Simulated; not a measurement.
The system is Fe.

```
CELL_PARAMETERS angstrom
-1.44300 1.44300 1.44300
1.44300 -1.44300 1.44300
1.44300 1.44300 -1.44300
ATOMIC_POSITIONS crystal
Fe 0.00000 0.00000 0.00000
```

Program: an electronic-structure code. Alike in all runs: task band structure; potentials or basis all-electron LAPW, scalar-relativistic; spin collinear, ferromagnetic start; cell as given; k mesh 13 × 13 × 13; cutoff (eV) 303; smearing fermi-dirac 0.05 eV; basis error allowed 0.001 eV/atom.

Q: Order these runs on this cell by their pressure, lowest first.
A. level LDA
B. level PBEsol
C. level r2SCAN

A: A (-26.1 GPa), B (-18.1 GPa), C (-4.0 GPa).

Runs at the PBE level aren't shown here.

Timing: 3 timed runs behind this took 8.6 to 14 s of wall time each, on 2 threads of AMD EPYC 7R13 (Zen 3). The hosts were shared, so the times are rough. The program was a development build.
